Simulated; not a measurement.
Predict the output of the script below (unnamed code through its Python package).

`disp.py`:
```python
import dft as az
import numpy as np

vectors0 = np.array([
    [4.9158, 0.0, 0.0],
    [-2.4579, 4.257208, 0.0],
    [0.0, 0.0, 5.4091],
])
sites = [
    ("Si", (0.5303, 0.0, 1 / 3)),
    ("Si", (0.0, 0.5303, 2 / 3)),
    ("Si", (0.4697, 0.4697, 0.0)),
    ("O", (0.1462, 0.4142, 0.881)),
    ("O", (0.5858, 0.732, 0.214333)),
    ("O", (0.268, 0.8538, 0.547667)),
    ("O", (0.4142, 0.1462, 0.119)),
    ("O", (0.732, 0.5858, 0.785667)),
    ("O", (0.8538, 0.268, 0.452333)),
]


def on_lattice(cell):
    crystal = az.Crystal(lattice=az.Lattice.of(cell))
    for symbol, position in sites:
        crystal = crystal.atom(symbol, position)
    return crystal

atoms = [(site[0], site[1]) for site in sites]
print("dispersion energy and pressure at linear scale factors", (1.0, 1.05))
for functional in (az.Functional.RPBE, az.Functional.R2SCAN):
    for method in ("d3bj", "d4"):
        damping = az.dispersion_damping(method=method, xc=functional)
        line = []
        for scale in (1.0, 1.05):
            term = az.pairwise_dispersion(vectors=(vectors0 * scale).tolist(), atoms=atoms, damping=damping, periodic=(True, True, True))
            line.append(f"{term.energy_ev / len(atoms):.4f} eV/atom, {np.trace(term.stress_gpa) / 3:.2f} GPa")
        print(functional.value, method, "|", " | ".join(line))
print("charges of the D4 model in the last cell:", np.round(term.partial_charges_e, 3))
```

Running `python disp.py` prints:
```text
dispersion energy and pressure at linear scale factors (1.0, 1.05)
rpbe d3bj | -0.4500 eV/atom, -6.63 GPa | -0.3807 eV/atom, -4.71 GPa
rpbe d4 | -0.3649 eV/atom, -4.82 GPa | -0.3333 eV/atom, -1.34 GPa
disp.py:32: DeckWarning: the engine holds no damping parameters fitted to this dispersion correction and functional, so the run takes those fitted to r2scan beside the three-body term, which d3bj leaves out (hamiltonian.dispersion, under Limitations)
  damping = az.dispersion_damping(method=method, xc=functional)
r2scan d3bj | -0.0697 eV/atom, -0.91 GPa | -0.0600 eV/atom, -0.68 GPa
r2scan d4 | -0.0711 eV/atom, -0.76 GPa | -0.0666 eV/atom, -0.16 GPa
charges of the D4 model in the last cell: [ 0.554  0.554  0.554 -0.277 -0.277 -0.277 -0.277 -0.277 -0.277]
```

Time and hardware: the run behind this (9 atoms in its input) took 2.3 s of wall time on one thread of Arm Neoverse V1. The host was shared, and the program was a development build.
